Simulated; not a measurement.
A run of the program:

input.yaml

```yaml
crystal:
  lattice:
    - [0.0, 3.0393308489, 3.0393308489]
    - [3.0393308489, 0.0, 3.0393308489]
    - [3.0393308489, 3.0393308489, 0.0]
  atoms:
    - { symbol: Lu, position: [0.0, 0.0, 0.0] }
    - { symbol: Sb, position: [0.5, 0.5, 0.5] }
kpoints:
  mp_grid: { grid: [8, 8, 8] }
  band_path:
    path:
      - [0.0, 0.0, 0.0]
      - [0.5, 0.0, 0.5]
      - [0.5, 0.25, 0.75]
      - [0.375, 0.375, 0.75]
      - [0.0, 0.0, 0.0]
      - [0.5, 0.5, 0.5]
      - [0.625, 0.25, 0.625]
      - [0.5, 0.25, 0.75]
    npoints: 12
scf:
  occupations: { method: fermi_dirac, width: 0.05 }
hamiltonian:
  xc: pbesol
  pseudopotentials: { kind: all_electron, lapw: { basis_error: 0.001 } }
output:
  forces: true
  stress: true
  eigenvalues: true
```

Potentials or basis: all-electron LAPW, scalar-relativistic.

Launch:

```bash
$ dft run input.yaml --threads 1 --pin off --max-ram 3072MiB --backend cpu --events-out ev --progress --plain --runs-dir out
```

Hardware: 1 thread of Arm Neoverse V1, on a shared host.

Estimate the wall time of this run.

Wall time 21 s on 1 thread of Arm Neoverse V1, on a shared host, peak memory 0.32 GiB. Counts: scf iterations 7, plane waves 411, k points 29, bands 35.
